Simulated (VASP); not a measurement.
# Si2N3 (P1) in VASP: a series of runs, part 3 of 3

VASP 6.6.1. Earlier steps stand in the parts before.

**4. Electric field gradients, PBE (atom 10 moved 0.06 Å)**

Contents of INCAR:

```
PREC = Accurate
ENCUT = 520
EDIFF = 1E-8
ISMEAR = 0
SIGMA = 0.02
LREAL = F
LASPH = T
NELM = 80
ALGO = Fast
ISIF = 2
LWAVE = F
LCHARG = F
GGA = PE
LEFG = T
```

Contents of KPOINTS:

```
regular mesh
0
Gamma
  5 5 5
```

Contents of POSCAR:

```
Si2N3
1.0
    4.6194980000     -2.7666430000      0.0000000000
    4.6194980000      2.7666430000      0.0000000000
    0.0000000000      0.0000000000      4.9468120000
Si N
4 6
Direct
    0.3298513600      0.0239555500      0.5071281500
    0.9752753600      0.6693795500      0.5071281500
    0.6683733600      0.9762815500      0.0071281500
    0.0229493600      0.3308575500      0.0071281500
    0.3415383600      0.1039345500      0.1671881500
    0.8952963600      0.6576925500      0.1671881500
    0.6566863600      0.8963025500      0.6671881500
    0.1029283600      0.3425445500      0.6671881500
    0.7763963600      0.2228345500      0.0253631500
    0.2307047800      0.7762170700      0.5173716700
```

Potentials or basis: VASP PAW PBE potentials, release 64 (Si, N).

Launch:

```
$ cat potpaw_PBE.64/Si/POTCAR potpaw_PBE.64/N/POTCAR > POTCAR
$ mpirun -np 1 vasp_std > vasp.out
```

OUTCAR:

```text
PREC = Accurate
   ENCUT = 520
   EDIFF = 1E-8
   ISMEAR = 0
   LREAL = F
   LASPH = T
   NELM = 80
   ISIF = 2
   GGA = PE

 ion  position               nearest neighbor table
   1  0.330  0.024  0.507-  10 1.66   5 1.74   7 1.75   8 1.76   4 3.00   4 3.00   3 3.01   3 3.01
                             2 3.08   2 3.08
   2  0.975  0.669  0.507-  10 1.72   6 1.74   8 1.75   7 1.76   3 3.00   3 3.00   4 3.01   4 3.01
                             1 3.08   1 3.08
   3  0.668  0.976  0.007-   9 1.68   7 1.74   5 1.75   6 1.76   2 3.00   2 3.00   1 3.01   1 3.01
                             4 3.08   4 3.08
   4  0.023  0.331  0.007-   9 1.68   8 1.74   6 1.75   5 1.76   1 3.00   1 3.00   2 3.01   2 3.01
                             3 3.08   3 3.08
   5  0.342  0.104  0.167-   1 1.74   3 1.75   4 1.76
   6  0.895  0.658  0.167-   2 1.74   4 1.75   3 1.76
   7  0.657  0.896  0.667-   3 1.74   1 1.75   2 1.76
   8  0.103  0.343  0.667-   4 1.74   2 1.75   1 1.76
   9  0.776  0.223  0.025-   4 1.68   3 1.68
  10  0.231  0.776  0.517-   1 1.66   2 1.72

  LATTYP: Found a base centered orthorhombic cell.
 ALAT       =     5.5332860000
 B/A-ratio  =     1.6697123554
 C/A-ratio  =     0.8940098162

  Lattice vectors:

 A1 = (  -4.6194980000,  -2.7666430000,   0.0000000000)
 A2 = (   4.6194980000,  -2.7666430000,   0.0000000000)
[... 1015 lines left out ...]
   1     -25.189    14.902    10.287    -9.852    -3.113     4.411
   2     -11.278     8.647     2.631     4.425     4.515     4.922
   3     -18.884    12.499     6.385    -6.149     2.512    -4.984
   4     -18.919    12.581     6.339     6.270    -2.324    -4.903
   5      -1.241    -1.634     2.875   -14.774    -9.362    -4.909
   6      -3.689    -1.149     4.838    15.573    10.168    -5.340
   7      -2.765    -1.030     3.794   -16.339     9.271     5.933
   8      -4.457    -0.500     4.957    17.007   -10.647     5.048
   9      -6.809   -11.988    18.797    -0.379     0.044    33.035
  10      -8.132   -17.748    25.880    -3.569     0.521   -34.623
---------------------------------------------------------------------

 Electric field gradients after diagonalization (V/A^2)
 (convention: |V_zz| > |V_xx| > |V_yy|)
----------------------------------------------------------------------
 ion       V_xx      V_yy      V_zz     asymmetry (V_yy - V_xx)/ V_zz
----------------------------------------------------------------------
   1      19.836     7.754   -27.590       0.438
   2      12.943     0.086   -13.029       0.987
   3      16.518     3.621   -20.139       0.640
   4      16.509     3.684   -20.193       0.635
   5      14.569     6.022   -20.591       0.415
   6      14.658     7.918   -22.575       0.299
   7      15.023     7.668   -22.691       0.324
   8      16.093     7.958   -24.052       0.338
   9     -33.045    -6.805    39.850       0.658
  10     -37.141    -7.936    45.078       0.648
----------------------------------------------------------------------

           NMR quadrupolar parameters

 Cq : quadrupolar parameter    Cq=e*Q*V_zz/h
 eta: asymmetry parameters     (V_yy - V_xx)/ V_zz
 Q  : nuclear electric quadrupole moment in mb (millibarn)
----------------------------------------------------------------------
 ion       Cq(MHz)       eta       Q (mb)
----------------------------------------------------------------------
   1      -0.067       0.438       1.000
   2      -0.032       0.987       1.000
   3      -0.049       0.640       1.000
   4      -0.049       0.635       1.000
   5      -0.050       0.415       1.000
   6      -0.055       0.299       1.000
   7      -0.055       0.324       1.000
   8      -0.058       0.338       1.000
   9       0.096       0.658       1.000
  10       0.109       0.648       1.000
----------------------------------------------------------------------
```

Wall time 5.7 min (1 thread of Intel Xeon Platinum 8488C (Sapphire Rapids), shared host); peak memory 0.34 GiB.

What came out:

* Free energy: -77.9424 eV
* Pressure: -1.0 GPa
* Largest force: 1.816 eV/Å
* Band gap on the k mesh: none (metal or under the smearing width)

Forces in eV/Å, atoms in the order of the input:
```
Si   0.191  0.026 -0.039
Si   1.263 -0.394  0.003
Si   0.610  0.163  0.059
Si  -0.590  0.178  0.025
N    0.195  0.018 -0.106
N   -0.086 -0.019 -0.035
N    0.014 -0.064 -0.013
N    0.220  0.066 -0.053
N   -0.030 -0.269  0.021
N   -1.786  0.295  0.138
```

Levels at points of the mesh, in eV from the Fermi level:
```tsv
k point	band 19	band 20	band 21	band 22	band 23	band 24	band 25	band 26	band 27	band 28
(0.00, 0.00, 0.00)	-1.41	-1.36	-1.21	-0.74	-0.18	0.56	5.24	6.21	6.82	7.37
```

Electric field gradients, principal values (V/Å²):
```csv
atom,Vxx,Vyy,Vzz
1 Si,7.754,19.836,-27.590
2 Si,0.086,12.943,-13.029
3 Si,3.621,16.518,-20.139
4 Si,3.684,16.509,-20.193
5 N,6.022,14.569,-20.591
6 N,7.918,14.658,-22.575
7 N,7.668,15.023,-22.691
8 N,7.958,16.093,-24.052
9 N,-6.805,-33.045,39.850
10 N,-7.936,-37.141,45.078
```

Caveat: forces of over 1 eV/Å show positions far from the minimum, so gaps and moduli don't describe the material at rest.

**5. Core levels, PBE (atom 10 moved 0.06 Å)**

Contents of INCAR:

```
PREC = Accurate ; ENCUT = 520
EDIFF = 1E-6 ; ISMEAR = 0
SIGMA = 0.02 ; LREAL = F
LASPH = T ; NELM = 80
ALGO = Fast ; ISIF = 2
LWAVE = F ; LCHARG = F
GGA = PE ; ICORELEVEL = 1
```

KPOINTS is that of step 4.

POSCAR is that of step 4.

Potentials or basis: VASP PAW PBE potentials, release 64 (Si, N).

Launch:

```
$ cat potpaw_PBE.64/Si/POTCAR potpaw_PBE.64/N/POTCAR > POTCAR
$ mpirun -np 1 vasp_std > vasp.out
```

OUTCAR:

```text
PREC = Accurate
   ENCUT = 520
   EDIFF = 1E-6
   ISMEAR = 0
   LREAL = F
   LASPH = T
   NELM = 80
   ISIF = 2
   GGA = PE

 ion  position               nearest neighbor table
   1  0.330  0.024  0.507-  10 1.66   5 1.74   7 1.75   8 1.76   4 3.00   4 3.00   3 3.01   3 3.01
                             2 3.08   2 3.08
   2  0.975  0.669  0.507-  10 1.72   6 1.74   8 1.75   7 1.76   3 3.00   3 3.00   4 3.01   4 3.01
                             1 3.08   1 3.08
   3  0.668  0.976  0.007-   9 1.68   7 1.74   5 1.75   6 1.76   2 3.00   2 3.00   1 3.01   1 3.01
                             4 3.08   4 3.08
   4  0.023  0.331  0.007-   9 1.68   8 1.74   6 1.75   5 1.76   1 3.00   1 3.00   2 3.01   2 3.01
[... 521 lines left out ...]

 VOLUME and BASIS-vectors are now :
 -----------------------------------------------------------------------------
  energy-cutoff  :      520.00
  volume of cell :      126.45
      direct lattice vectors                 reciprocal lattice vectors
     4.619498000 -2.766643000  0.000000000     0.108236869 -0.180724438  0.000000000
     4.619498000  2.766643000  0.000000000     0.108236869  0.180724438  0.000000000
     0.000000000  0.000000000  4.946812000     0.000000000  0.000000000  0.202150395

 POSITION                                       TOTAL-FORCE (eV/Angst)
 -----------------------------------------------------------------------------------
      1.63441     -0.84630      2.50867         0.191096      0.025846     -0.039445
      7.59748     -0.84630      2.50867         1.263283     -0.393798      0.003147
      7.59748      0.85187      0.03526         0.609155      0.163266      0.059453
      1.63441      0.85187      0.03526        -0.590001      0.177726      0.025078
      2.05786     -0.65736      0.82705         0.195113      0.017583     -0.105947
      7.17403     -0.65736      0.82705        -0.086166     -0.018893     -0.035388
      7.17403      0.66293      3.30045         0.014016     -0.063841     -0.012685
      2.05786      0.66293      3.30045         0.219821      0.066262     -0.052723
      4.61595     -1.53151      0.12547        -0.030053     -0.268693      0.020436
      4.65147      1.50924      2.55934        -1.786265      0.294542      0.138074
 -----------------------------------------------------------------------------------
    total drift:                                0.000229     -0.000032     -0.000164

  FREE ENERGIE OF THE ION-ELECTRON SYSTEM (eV)
  ---------------------------------------------------
  free  energy   TOTEN  =       -77.9423651302 eV

  energy  without entropy=      -77.9412049631  energy(sigma->0) =      -77.94178505
```

stdout:

```text
POSCAR found type information on POSCAR SiN
 POSCAR found :  2 types and      10 ions
 scaLAPACK will be used
 LDA part: xc-table for (Slater+PW92), standard interpolation
 POSCAR, INCAR and KPOINTS ok, starting setup
 FFT: planning ... GRIDC
 FFT: planning ... GRID_SOFT
 FFT: planning ... GRID
 WAVECAR not read
 entering main loop
```

It took 5.4 min on 1 thread of Intel Xeon Platinum 8488C (Sapphire Rapids), shared host; peak memory 0.34 GiB.

Results:

```yaml
Free_energy: -77.9424 eV
Pressure: -1.0 GPa
Largest_force: 1.816 eV/Å
Band_gap_on_the_k_mesh: none (metal or under the smearing width)
```

Forces in eV/Å, atoms in the order of the input:
```
Si   0.191  0.026 -0.039
Si   1.263 -0.394  0.003
Si   0.609  0.163  0.059
Si  -0.590  0.178  0.025
N    0.195  0.018 -0.106
N   -0.086 -0.019 -0.035
N    0.014 -0.064 -0.013
N    0.220  0.066 -0.053
N   -0.030 -0.269  0.020
N   -1.786  0.295  0.138
```

Levels at points of the mesh, in eV from the Fermi level:
| k point | band 19 | band 20 | band 21 | band 22 | band 23 | band 24 | band 25 | band 26 | band 27 | band 28 |
| --- | --- | --- | --- | --- | --- | --- | --- | --- | --- | --- |
| (0.00, 0.00, 0.00) | -1.41 | -1.36 | -1.21 | -0.74 | -0.18 | 0.56 | 5.24 | 6.21 | 6.82 | 7.37 |

Core levels (eV, on the scale of the bands):
```tsv
atom	levels
1 Si	1s -1776.0, 2s -129.7, 2p -85.7
2 Si	1s -1776.3, 2s -129.9, 2p -85.9
3 Si	1s -1776.1, 2s -129.8, 2p -85.8
4 Si	1s -1776.1, 2s -129.8, 2p -85.8
5 N	1s -371.5
6 N	1s -371.5
```

Caveat: forces of over 1 eV/Å show positions far from the minimum, so gaps and moduli don't describe the material at rest.

**6. Overview**

| task | k mesh for the DOS | occupations for the DOS | gap on the mesh (eV) | pressure (GPa) | largest force (eV/Å) |
| --- | --- | --- | --- | --- | --- |
| optical spectrum | - | - | none | -1.0 | 1.82 |
| density of states | 8 × 8 × 8 | tetrahedron | - | - | - |
| electric field gradients | - | - | none | -1.0 | 1.82 |
| core levels | - | - | none | -1.0 | 1.82 |

Alike in all rows: level PBE; potentials or basis VASP PAW PBE potentials, release 64 (Si, N); no spin polarisation; cell atom 10 moved 0.06 Å; k mesh 5 × 5 × 5; cutoff (eV) 520; smearing gaussian 0.02 eV.

Caveats: forces of over 1 eV/Å show positions far from the minimum, so gaps and moduli don't describe the material at rest (some runs); spectra need much finer meshes, so this one isn't converged (some runs); independent-particle spectra lack excitons (some runs); the intraband (Drude) part of a metal's response may be missing (some runs); tetrahedron occupations give inexact forces and stress in metals (some runs).

Absolute energies hang on the potentials; compare differences alone.
